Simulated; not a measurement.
**Telling polymorphs of LiVO3 apart by 7Li**

Computed with an electronic-structure code: DFT, PBE, plane waves and PAW, scalar-relativistic, 420 eV cutoff. Q(7Li) = -40.10 mb, I = 3/2. The cells come from the Materials Project (computed, not necessarily observed phases), with the atoms as given. Calculated pressures reach 2 GPa in size and forces 0.2 eV/Å in them. Spin–orbit coupling is left out.

Q: A calculated 7Li parameter set reads: |C_Q| = 0.178 MHz, η = 0.52 (share 50 %); |C_Q| = 0.183 MHz, η = 0.47 (share 50 %). Which structure does it belong to?
A. C2/c, 20 atoms in the cell run; Li sites: (1) 6 O at 1.99–2.27 Å. (2) 4 O at 1.97–2.17 Å; also 2 O at 2.65 Å.
B. Cc, 20 atoms in the cell run; Li sites: (1) 4 O at 1.97–2.00 Å. (2) 4 O at 1.97–2.00 Å.

A: B. LiVO3 in Cc gives |C_Q| = 0.178 MHz, η = 0.52 (share 50 %); |C_Q| = 0.183 MHz, η = 0.47 (share 50 %); there Li has 4 O at 1.97–2.00 Å. LiVO3 in C2/c gives |C_Q| = 0.105 MHz, η = 0.44 (share 50 %); |C_Q| = 0.173 MHz, η = 0.31 (share 50 %); there Li has 6 O at 1.99–2.27 Å or 4 O at 1.97–2.17 Å; also 2 O at 2.65 Å.

Of two timed runs behind this (inputs of 20 atoms), the shorter took 59 s of wall time and the longer 2 min, on one thread of Arm Neoverse V1. The hosts were shared with other jobs. The program was a development build.
